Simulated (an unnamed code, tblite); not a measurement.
CaH$_{2}$O$_{2}$: GFN2-xTB, run from Python

These are simulated results from tblite 0.8.0, not measurements. The cell began as a database structure and was relaxed with r2SCAN+rVV10 in plane waves (unnamed code). It may be hypothetical. All runs are without spin polarisation.

Space group P-3m1 (No. 164), trigonal; a = 3.568 Å, c = 4.763 Å in the conventional setting, 10.50 Å³ an atom. Ca has 6 O at 2.36 Å; H has 1 O at 0.96 Å; O has 1 H at 0.96 Å and 3 Ca at 2.36 Å.

tblite solves periodic systems at the zone centre alone, so the script builds a cluster of 3×3×2 conventional cells (90 atoms), which folds in a coarse mesh of k points.

run.py reads:

```python
import json
from ase import Atoms
from ase.build import make_supercell
from ase.units import Bohr, GPa, Hartree
from tblite.interface import Calculator

atoms = Atoms(['Ca', 'H', 'H', 'O', 'O'],
              cell=[[3.08336401, -1.78381237, 0.19811877], [3.08336401, 1.78381237, 0.19811877], [-0.30662, 0.0, 4.7530652]],
              scaled_positions=[[0.9107814, 0.0892186, 0.0], [0.244068982, 0.422506182, 0.557473128], [0.577493818, 0.755931018, 0.442526872], [0.244051814, 0.422489014, 0.759772499], [0.577510986, 0.755948186, 0.240227501]],
              pbc=True)
cluster = make_supercell(atoms, [[0, 3, 0], [-3, 0, 0], [0, 0, 2]])
calc = Calculator('GFN2-xTB', cluster.numbers, cluster.positions / Bohr, lattice=cluster.cell[:] / Bohr, periodic=cluster.pbc)
calc.set('temperature', 0.02 / Hartree)
calc.set('max-iter', 150)
res = calc.singlepoint()
levels = res.get('orbital-energies') * Hartree
nv = round(res.get('orbital-occupations').sum() / 2)
cells = len(cluster) // len(atoms)
out = {'energy_per_cell': res.get('energy') * Hartree / cells, 'homo': levels[nv - 1], 'lumo': levels[nv],
       'stress': (-res.get('virial') * Hartree / cluster.get_volume() / GPa).tolist(), 'charges': res.get('charges')[:len(atoms)].tolist(), 'electrons': 2 * nv / cells}
json.dump(out, open('results.json', 'w'))
for key, value in out.items():
    print(key, value)
```

Command: `python run.py`.

What it printed:

```
------------------------------------------------------------
  cycle        total energy    energy error   density error
------------------------------------------------------------
      1     -164.5126598578  -1.6517037E+02   4.2764439E-01
      2     -173.0237846776  -8.5111248E+00   3.5406053E-01
      3     -174.6689515535  -1.6451669E+00   4.9411596E-01
      4     -174.7086847353  -3.9733182E-02   7.8778487E-01
      5     -172.1893972911   2.5192874E+00   7.7206517E-01
      6     -174.6144870251  -2.4250897E+00   2.3537103E-01
      7     -174.9603962554  -3.4590923E-01   1.8835553E-02
      8     -174.9607355481  -3.3929265E-04   4.8635518E-03
      9     -174.9607970879  -6.1539851E-05   3.0808193E-03
     10     -174.9607650009   3.2086967E-05   6.1218203E-03
     11     -174.9602766941   4.8830682E-04   1.0852806E-02
     12     -174.9604699554  -1.9326130E-04   8.6311045E-03
     13     -174.9607972052  -3.2724978E-04   2.2999165E-03
     14     -174.9608155180  -1.8312840E-05   6.4127227E-04
     15     -174.9608162465  -7.2850429E-07   1.1588266E-04
     16     -174.9608162889  -4.2354003E-08   8.8575758E-05
     17     -174.9608162605   2.8369044E-08   1.0945070E-04
     18     -174.9608162609  -3.8428993E-10   1.0505121E-04
     19     -174.9608162820  -2.1092120E-08   8.0674428E-05
     20     -174.9608162545   2.7495417E-08   1.0672147E-04
     21     -174.9608162484   6.0746572E-09   1.1021850E-04
     22     -174.9608163141  -6.5635305E-08   2.2179541E-05
     23     -174.9608163168  -2.7644091E-09   2.2042421E-06
------------------------------------------------------------

energy_per_cell -264.49590621865735
homo -13.678171486977943
lumo -12.28808079487316
stress [[-10.853708331894113, 1.8410732952379236e-07, -0.19125995669897075], [1.8410732952566452e-07, -10.860707501845472, 5.092733523946944e-07], [-0.19125995669897022, 5.092733523652846e-07, -7.833635849399042]]
charges [0.4260816020619853, 0.31108137793946633, 0.31108062824672345, -0.5241220128780182, -0.5241224198075176]
electrons 16.0
```

The cycle table is in hartree for the whole cluster, and the lines after it are in eV (the energy for one cell). The printed stress is in GPa and positive in compression, and the pressure is its mean diagonal.

GFN2-xTB gives a gap of 1.39 eV. On the same cell, plane-wave PBE (unnamed code, 12×12×6 k points and the special points) gives a gap of 4.40 eV and r2SCAN a gap of 5.00 eV; on shared hosts these took about 6.5 and 14 core-seconds on the 5-atom cell. Semilocal gaps usually lie below measured ones. xTB was fitted to molecules, so gaps, charges and pressures of solids can be far off, and the gap also depends on the size of the cluster.

The same script was run on cells scaled at fixed shape and fractional coordinates:

```
volume (Å³/atom)  energy (meV/atom)  pressure (GPa, positive in compression)  gap (eV)
            9.24              -57.3                                    -3.84      1.87
            9.87              -34.6                                    -7.53      1.61
           10.50                0.0                                    -9.85      1.39
           11.13               41.7                                   -11.25      1.20
           11.76               87.7                                   -12.05      1.03
```

The minimum lies beyond the smallest of these volumes.

xTB was fitted mostly to molecules, and a small cluster samples few k points, so gaps, pressures and kinks along a curve can be far from a solid's.
